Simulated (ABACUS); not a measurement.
# MoP (P-6m2) in ABACUS: further runs

One crystal, MoP, is run at these levels: PBE; tasks: equation of state.

Program: ABACUS 3.10.1. These are calculated values, not measurements. Logs are shortened: lines on timing, memory, paths and dates and some standing lists are left out, and cuts for length are marked.

## (1) The structure

Symmetry: P-6m2, No. 187, hexagonal system. The conventional cell has a = 3.223 Å, b = 3.223 Å, c = 3.191 Å, α = 90.00°, β = 90.00°, γ = 120.00°. Mo (site symmetry -6m2) has 6 P at 2.45 Å as nearest neighbours. Around P (site symmetry -6m2) lie 6 Mo at 2.45 Å.

## (2) Equation of state, PBE, 13.49 Å³/atom (volume scaled by 0.94)

INPUT

```
INPUT_PARAMETERS
suffix              MoP
calculation         scf
basis_type          lcao
pseudo_dir          ./
orbital_dir         ./
symmetry            1
dft_functional      pbe
ecutwfc             100
pseudo_rcut         10
nspin               1
nbands              14
ks_solver           genelpa
smearing_method     fd
smearing_sigma      0.00367493
scf_thr             1e-07
scf_nmax            100
mixing_type         broyden
mixing_beta         0.7
cal_force           1
cal_stress          1
out_mul             1
```

STRU

```
ATOMIC_SPECIES
Mo 95.9500 Mo.upf
P 30.9738 P.upf

NUMERICAL_ORBITAL
Mo_confined-atom_7au_2s1p1d.orb
P_confined-atom_7au_1s1p.orb

LATTICE_CONSTANT
1.8897261246

LATTICE_VECTORS
3.1572060284 0.0000000000 0.0000000000
-1.5786030142 2.7342206256 0.0000000000
0.0000000000 0.0000000000 3.1258592729

ATOMIC_POSITIONS
Direct

Mo
0.0
1
0.0000000000 0.0000000000 0.0000000000 1 1 1

P
0.0
1
0.3333333333 0.6666666667 0.5000000000 1 1 1
```

KPT

```
K_POINTS
0
Gamma
10 10 8 0 0 0
```

Potentials or basis: PseudoDojo NC SR 0.4.1 PBE standard, SZ LCAO (the cutoffs set its grid).

Started as:

```console
> OMP_NUM_THREADS=1 mpirun -np 4 abacus > log
```

running log:

```text
ABACUS v3.10.1

               Atomic-orbital Based Ab-initio Computation at UStc

 ------------------------------------------------------------------------------------

 READING GENERAL INFORMATION
                           global_out_dir = OUT.MoP/
                           global_in_card = INPUT
                               pseudo_dir = ./
[... 8 lines left out ...]

 READING ATOM TYPE 1
                               atom label = Mo
                      L=0, number of zeta = 2
                      L=1, number of zeta = 1
                      L=2, number of zeta = 1
             number of atom for this type = 1

 READING ATOM TYPE 2
                               atom label = P
                      L=0, number of zeta = 1
                      L=1, number of zeta = 1
             number of atom for this type = 1

                        TOTAL ATOM NUMBER = 2
DIRECT COORDINATES
    atom                   x                   y                   z     mag                  vx                  vy                  vz
taud_Mo1            0.0000000000        0.0000000000        0.0000000000  0.0000        0.0000000000        0.0000000000        0.0000000000
taud_P1            0.3333333333        0.6666666667        0.5000000000  0.0000        0.0000000000        0.0000000000        0.0000000000

                          Volume (Bohr^3) = 182.097
                             Volume (A^3) = 26.9839

 Lattice vectors: (Cartesian coordinate: in unit of a_0)
             +3.15721                  +0                  +0
              -1.5786            +2.73422                  +0
                   +0                  +0            +3.12586
 Reciprocal vectors: (Cartesian coordinate: in unit of 2 pi/a_0)
            +0.316736           +0.182867                  -0
                   -0           +0.365735                  -0
                   +0                  -0           +0.319912
 The esolver type has been set to : ksdft_lcao

                PAO radial cut off (Bohr) = 10

 Read in pseudopotential file is Mo.upf
                     pseudopotential type = NC
          exchange-correlation functional = PBE
                 nonlocal core correction = 1
                        valence electrons = 14
                                     lmax = 2
                           number of zeta = 4
                     number of projectors = 6
                           L of projector = 0
[... 5 lines left out ...]
                PAO radial cut off (Bohr) = 10

 Read in pseudopotential file is P.upf
                     pseudopotential type = NC
          exchange-correlation functional = PBE
                 nonlocal core correction = 1
[... 206 lines left out ...]
                                BoxNumber = [ 9, 9, 7 ]

 SETUP EXTENDED REAL SPACE GRID FOR GRID INTEGRATION
                          real space grid = [ 40, 40, 40 ]
                 big cell numbers in grid = [ 8, 8, 8 ]
             meshcell numbers in big cell = [ 5, 5, 5 ]
                        extended fft grid = [ 11, 11, 10 ]
                dimension of extened grid = [ 31, 31, 29 ]
                            UnitCellTotal = 125
              Atom number in sub-FFT-grid = 2
    Local orbitals number in sub-FFT-grid = 14
                                ParaV.nnr = 4195
                                 init_chg = atomic

 LCAO ALGORITHM --------------- ION=   1  ELEC=   1--------------------------------

 Density error is 0.0532929436789
----------------------------------------------------------
     Energy           Rydberg                 eV
----------------------------------------------------------
 E_KohnSham     -154.2584432796      -2098.7937932125
 E_Harris       -155.8632591788      -2120.6284336819
 E_Fermi        1.4981204900         20.3829749551
----------------------------------------------------------
[... 69 lines left out ...]
 Density error is 2.87668450922e-08
----------------------------------------------------------
     Energy           Rydberg                 eV
----------------------------------------------------------
 E_KohnSham     -154.2819724808      -2099.1139244185
 E_KS(sigma->0) -154.2818125088      -2099.1117478871
 E_Harris       -154.2819730195      -2099.1139317473
 E_band         -1.7482800848        -23.7865708529
 E_one_elec     -24.7531180298       -336.7834484713
 E_Hartree      24.7790465764        337.1362244461
 E_xc           -25.2554738173       -343.6183496054
 E_Ewald        -129.0521072660      -1755.8439977250
 E_entropy(-TS) -0.0003199441        -0.0043530628
 E_descf        0.0000000000         0.0000000000
 E_exx          0.0000000000         0.0000000000
 E_Fermi        1.4563916313         19.8152247046
----------------------------------------------------------

 charge density convergence is achieved
 final etot is -2099.1139244 eV
 EFERMI = 19.815224705 eV

 STATE ENERGY(eV) AND OCCUPATIONS    NSPIN == 1
 1/70 kpoint (Cartesian) = 0.0000 0.0000 0.0000 (765 pws)
       1       -41.3045     0.00250000
       2       -15.6983     0.00250000
       3       -15.3204     0.00250000
       4       -15.3204     0.00250000
       5        4.53847     0.00250000
       6        14.9268     0.00250000
       7        15.5539     0.00250000
       8        15.5539     0.00250000
       9        18.3444     0.00250000
      10        20.0077    5.21636e-05
      11        20.0077    5.21636e-05
      12        24.2717    4.89133e-42
      13        24.2717    4.89133e-42
      14        30.3029        0.00000
[... 66 lines left out ...]
       1       -41.2573     0.00750000
       2       -15.7957     0.00750000
       3       -15.6184     0.00750000
       4       -15.4342     0.00750000
       5        7.44964     0.00750000
       6        11.3306     0.00750000
       7        14.8598     0.00750000
       8        15.6507     0.00750000
       9        17.7967     0.00750000
      10        19.4074     0.00749785
      11        21.5007    1.71825e-17
      12        22.1243    6.58509e-23
      13        25.5166    2.25714e-52
      14        35.3622        0.00000

[... levels at 64 further k points ...]

 correction force for each atom along direction 1 is -0.155934
 correction force for each atom along direction 2 is 0.0596970
 correction force for each atom along direction 3 is -0.0303532
------------------------------------------------------------------------------------------
 TOTAL-FORCE (eV/Angstrom)
------------------------------------------------------------------------------------------
                       Mo1         0.0000000000         0.0000000000         0.0000000000
                        P1         0.0000000000         0.0000000000         0.0000000000
------------------------------------------------------------------------------------------

----------------------------------------------------------------
 TOTAL-STRESS (KBAR)
----------------------------------------------------------------
       419.8869722327        -0.0000000000        -0.0000000000
         0.0000000000       419.8869722253         0.0000000000
         0.0000000000         0.0000000000       569.8991490092
----------------------------------------------------------------
 TOTAL-PRESSURE: 469.891031 KBAR

 --------------------------------------------
 !FINAL_ETOT_IS -2099.1139244184669224 eV
 --------------------------------------------
```

stdout:

```text
ABACUS v3.10.1

               Atomic-orbital Based Ab-initio Computation at UStc

%%%%%%%%%%%%%%%%%%%%%%%%%%%%%%%%%%%%%%%%%%%%%%%%%%%%%%%%%%%%%%%%%%%%%%%%%%%%%%%%%%%%%%%%%%%%%%%%%%%%%%%%%
 Warning: the number of valence electrons in pseudopotential > 6 for Mo: [Kr] 4d5 5s1
[... 34 lines left out ...]
 TOTAL-STRESS (KBAR)
----------------------------------------------------------------
       419.8869722327        -0.0000000000        -0.0000000000
         0.0000000000       419.8869722253         0.0000000000
         0.0000000000         0.0000000000       569.8991490092
----------------------------------------------------------------
 TOTAL-PRESSURE: 469.891031 KBAR
```

mulliken.txt:

```text
 0
CALCULATE THE MULLIkEN ANALYSIS FOR EACH ATOM
 Total charge:	19
Decomposed Mulliken populations
0                             Zeta of Mo              Spin 1
s                                      0              2.0032
s                                      1              0.4366
SUM OVER M+Zeta                                       2.4398

pz                                     0              1.9979
px                                     0              1.9982
py                                     0              1.9981
SUM OVER M                                            5.9942
SUM OVER M+Zeta                                       5.9942

dz^2                                   0              0.9749
dxz                                    0              1.0358
dyz                                    0              1.1030
dx^2-y^2                               0              0.9916
dxy                                    0              1.2038
SUM OVER M                                            5.3091
SUM OVER M+Zeta                                       5.3091

SUM OVER M+Zeta+L                                    13.7430

Total Charge on atom:                 Mo             13.7430

1                              Zeta of P              Spin 1
s                                      0              1.6350
SUM OVER M+Zeta                                       1.6350

pz                                     0              1.2126
px                                     0              1.2472
py                                     0              1.1621
SUM OVER M                                            3.6220
SUM OVER M+Zeta                                       3.6220

SUM OVER M+Zeta+L                                     5.2570

Total Charge on atom:                  P              5.2570
```

Wall time 2.2 s (4 MPI ranks of AMD EPYC 7B13 (Zen 3), shared host); peak memory 0.36 GiB.

The run converged, but some of its settings lie outside the range that counts as converged, so its numbers aren't taken as properties of the crystal.

What came out:

* Free energy: -2099.1139 eV
* Pressure: 47.0 GPa
* Band gap on the k mesh: none (metal or under the smearing width)
* Mulliken charges: Mo +0.26; P -0.26 e

Caveat: the atomic orbitals were generated for these runs and aren't a published set; Mulliken charges move with the basis; the basis of atomic orbitals isn't converged, which shifts pressures, moduli and gaps.

## (3) Equation of state, PBE, 13.78 Å³/atom (volume scaled by 0.96)

INPUT is that of step 2.

Changes to STRU since step 2:

```diff
@@ -12,5 +12,5 @@
 LATTICE_VECTORS
-3.1572060284 0.0000000000 0.0000000000
--1.5786030142 2.7342206256 0.0000000000
-0.0000000000 0.0000000000 3.1258592729
+3.1794406062 0.0000000000 0.0000000000
+-1.5897203031 2.7534763348 0.0000000000
+0.0000000000 0.0000000000 3.1478730917
```

KPT is that of step 2.

Potentials or basis: PseudoDojo NC SR 0.4.1 PBE standard, SZ LCAO (the cutoffs set its grid).

Started as:

```console
> OMP_NUM_THREADS=1 mpirun -np 4 abacus > log
```

Wall time 2.2 s (4 MPI ranks of AMD EPYC 7B13 (Zen 3), shared host); peak memory 0.36 GiB.

The run converged, but some of its settings lie outside the range that counts as converged, so its numbers aren't taken as properties of the crystal.

Results:

```
Free energy            : -2099.2675 eV
Pressure               : 38.9 GPa
Band gap on the k mesh : none (metal or under the smearing width)
Mulliken charges       : Mo +0.26; P -0.26 e
```

Caveat: the atomic orbitals were generated for these runs and aren't a published set; Mulliken charges move with the basis; the basis of atomic orbitals isn't converged, which shifts pressures, moduli and gaps.

## (4) Equation of state, PBE, 14.07 Å³/atom (volume scaled by 0.98)

INPUT is that of step 3.

Changes to STRU since step 3:

```diff
@@ -12,5 +12,5 @@
 LATTICE_VECTORS
-3.1794406062 0.0000000000 0.0000000000
--1.5897203031 2.7534763348 0.0000000000
-0.0000000000 0.0000000000 3.1478730917
+3.2013684757 0.0000000000 0.0000000000
+-1.6006842379 2.7724664269 0.0000000000
+0.0000000000 0.0000000000 3.1695832473
```

KPT is that of step 3.

Started as:

```console
> OMP_NUM_THREADS=1 mpirun -np 4 abacus > log
```

It took 2.3 s on 4 MPI ranks of AMD EPYC 7B13 (Zen 3), shared host; peak memory 0.36 GiB.

These settings aren't checked as converged: the numbers below hold their error.

What came out:

```yaml
Free_energy: -2099.3934 eV
Pressure: 31.5 GPa
Band_gap_on_the_k_mesh: none (metal or under the smearing width)
Mulliken_charges: Mo +0.27; P -0.27 e
```

Caveat: the atomic orbitals were generated for these runs and aren't a published set; Mulliken charges move with the basis; the basis of atomic orbitals isn't converged, which shifts pressures, moduli and gaps.

## (5) Equation of state, PBE, 14.35 Å³/atom

INPUT is that of step 4.

Changes to STRU since step 4:

```diff
@@ -12,5 +12,5 @@
 LATTICE_VECTORS
-3.2013684757 0.0000000000 0.0000000000
--1.6006842379 2.7724664269 0.0000000000
-0.0000000000 0.0000000000 3.1695832473
+3.2230000000 0.0000000000 0.0000000000
+-1.6115000000 2.7911998764 0.0000000000
+0.0000000000 0.0000000000 3.1910000000
```

KPT is that of step 4.

Started as:

```console
> OMP_NUM_THREADS=1 mpirun -np 4 abacus > log
```

It took 2.2 s on 4 MPI ranks of AMD EPYC 7B13 (Zen 3), shared host; peak memory 0.36 GiB.

The run converged, but some of its settings lie outside the range that counts as converged, so its numbers aren't taken as properties of the crystal.

Results:

* Free energy: -2099.4944 eV
* Pressure: 24.9 GPa
* Band gap on the k mesh: none (metal or under the smearing width)
* Mulliken charges: Mo +0.27; P -0.27 e

Caveat: the atomic orbitals were generated for these runs and aren't a published set; Mulliken charges move with the basis; the basis of atomic orbitals isn't converged, which shifts pressures, moduli and gaps.

## (6) Equation of state, PBE, 14.64 Å³/atom (volume scaled by 1.02)

INPUT is that of step 5.

Changes to STRU since step 5:

```diff
@@ -12,5 +12,5 @@
 LATTICE_VECTORS
-3.2230000000 0.0000000000 0.0000000000
--1.6115000000 2.7911998764 0.0000000000
-0.0000000000 0.0000000000 3.1910000000
+3.2443449929 0.0000000000 0.0000000000
+-1.6221724965 2.8096851825 0.0000000000
+0.0000000000 0.0000000000 3.2121330662
```

KPT is that of step 5.

Potentials or basis: PseudoDojo NC SR 0.4.1 PBE standard, SZ LCAO (the cutoffs set its grid).

Started as:

```console
> OMP_NUM_THREADS=1 mpirun -np 4 abacus > log
```

Wall time 2.2 s (4 MPI ranks of AMD EPYC 7B13 (Zen 3), shared host); peak memory 0.36 GiB.

The run converged, but some of its settings lie outside the range that counts as converged, so its numbers aren't taken as properties of the crystal.

What came out:

* Free energy: -2099.5729 eV
* Pressure: 18.9 GPa
* Band gap on the k mesh: none (metal or under the smearing width)
* Mulliken charges: Mo +0.28; P -0.28 e

Caveat: the atomic orbitals were generated for these runs and aren't a published set; Mulliken charges move with the basis; the basis of atomic orbitals isn't converged, which shifts pressures, moduli and gaps.

## (7) Equation of state, PBE, 14.93 Å³/atom (volume scaled by 1.04)

INPUT is that of step 6.

Changes to STRU since step 6:

```diff
@@ -12,5 +12,5 @@
 LATTICE_VECTORS
-3.2443449929 0.0000000000 0.0000000000
--1.6221724965 2.8096851825 0.0000000000
-0.0000000000 0.0000000000 3.2121330662
+3.2654127585 0.0000000000 0.0000000000
+-1.6327063793 2.8279304027 0.0000000000
+0.0000000000 0.0000000000 3.2329916576
```

KPT is that of step 6.

Started as:

```console
> OMP_NUM_THREADS=1 mpirun -np 4 abacus > log
```

Wall time 2.1 s (4 MPI ranks of AMD EPYC 7B13 (Zen 3), shared host); peak memory 0.36 GiB.

The run converged, but some of its settings lie outside the range that counts as converged, so its numbers aren't taken as properties of the crystal.

What came out:

* Free energy: -2099.6309 eV
* Pressure: 13.5 GPa
* Band gap on the k mesh: none (metal or under the smearing width)
* Mulliken charges: Mo +0.28; P -0.28 e

Caveat: the atomic orbitals were generated for these runs and aren't a published set; Mulliken charges move with the basis; the basis of atomic orbitals isn't converged, which shifts pressures, moduli and gaps.

## (8) Equation of state, PBE, 15.21 Å³/atom (volume scaled by 1.06)

INPUT is that of step 7.

Changes to STRU since step 7:

```diff
@@ -12,5 +12,5 @@
 LATTICE_VECTORS
-3.2654127585 0.0000000000 0.0000000000
--1.6327063793 2.8279304027 0.0000000000
-0.0000000000 0.0000000000 3.2329916576
+3.2862121267 0.0000000000 0.0000000000
+-1.6431060633 2.8459431839 0.0000000000
+0.0000000000 0.0000000000 3.2535845163
```

KPT is that of step 7.

Started as:

```console
> OMP_NUM_THREADS=1 mpirun -np 4 abacus > log
```

It took 2.1 s on 4 MPI ranks of AMD EPYC 7B13 (Zen 3), shared host; peak memory 0.36 GiB.

The run converged, but some of its settings lie outside the range that counts as converged, so its numbers aren't taken as properties of the crystal.

What came out:

- Free energy: -2099.6704 eV
- Pressure: 8.6 GPa
- Band gap on the k mesh: none (metal or under the smearing width)
- Mulliken charges: Mo +0.29; P -0.29 e

Caveat: the atomic orbitals were generated for these runs and aren't a published set; Mulliken charges move with the basis; the basis of atomic orbitals isn't converged, which shifts pressures, moduli and gaps.

## (9) Equation of state, PBE

Potentials or basis: PseudoDojo NC SR 0.4.1 PBE standard, SZ LCAO (the cutoffs set its grid).

This step only gathers the single runs of the series.

The run converged, but some of its settings lie outside the range that counts as converged, so its numbers aren't taken as properties of the crystal.

Results:

| Item | Value |
| --- | --- |
| Equilibrium volume | 15.80 Å³/atom (rough: see the caveat) |
| Bulk modulus at fixed shape and positions | 210 GPa (rough) |

Caveat: the atomic orbitals were generated for these runs and aren't a published set; the minimum lies near or beyond the end of the volumes run; the cell was scaled at fixed shape and fractional positions, which overstates the stiffness of a crystal with free parameters, most of all of layers and chains; the basis of atomic orbitals isn't converged, which shifts pressures, moduli and gaps.
